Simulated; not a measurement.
From barrier to diffusion: N in TiC

The calculation used DFT PBE, scalar-relativistic, plane waves, PAW. Settings: 420 eV cutoff, 5×5×5 k-mesh, Gaussian smearing of 0.10 eV, no spin polarisation.

Host crystal, relaxed:

```xyz
2
Lattice="0.0000 2.1664 2.1664 2.1664 0.0000 2.1664 2.1664 2.1664 0.0000" Properties=species:S:1:pos:R:3 pbc="T T T"
Ti    0.0000    0.0000    0.0000
C     2.1664    2.1664    2.1664
```

In a supercell of 16 host sites, N trades places with a neighbouring C vacancy, moving 3.06 Å. Climbing-image nudged elastic band at fixed cell; the order of the saddle wasn't checked, and the small cell leaves errors of about a tenth of an eV.

A cell with an odd number of electrons and no spin polarisation is a metal by construction and may be lower with spin.

```csv
image,path (Å),E − E(0) (eV)
0,0.00,0.000
1,0.77,2.039
2,1.54,4.119
3,2.32,2.039
4,3.09,0.000
```

Question: What are the barriers forward and back, and what attempt frequency does the shape suggest?

Answer: Forward 4.12 eV, back 4.12 eV, the ends being level. For a sinusoidal profile E_b sin²(πx/l), with the N atom alone moving, ν = (1/l)√(E_b/2m) = 1.2×10¹³ s⁻¹, within an order of magnitude of the customary 10¹³ s⁻¹; a true prefactor needs the vibrations at the minimum and at the saddle.

Question: With ν = 10¹³ s⁻¹, how often does the exchange happen at 300, 600 and 1000 K once atom and vacancy are neighbours, taking the host as solid throughout? Does that give the diffusivity?

Answer: k = ν exp(−E_b/k_BT):
```
T (K) k (1/s) wait (s)
  300  6.3×10⁻⁵⁷  1.6×10⁵⁶
  600  2.5×10⁻²²  4.0×10²¹
 1000   1.7×10⁻⁸   5.8×10⁷
```

No. The atom can jump only when a vacancy is beside it, so where vacancies are thermal the activation energy of diffusion adds the vacancy's formation energy less any binding to N; where doping, quenching or off-stoichiometry fixes their number, it doesn't. And repeated exchanges only swap the two back and forth: N gets on when the vacancy moves round it by other jumps, which the correlation factor counts. An error of 0.1 eV in the barrier changes k by a factor of 48 at 300 K and 3.2 at 1000 K.

Cost: 1 run of about 22 core-minutes, on Arm Neoverse V2 (shared hosts).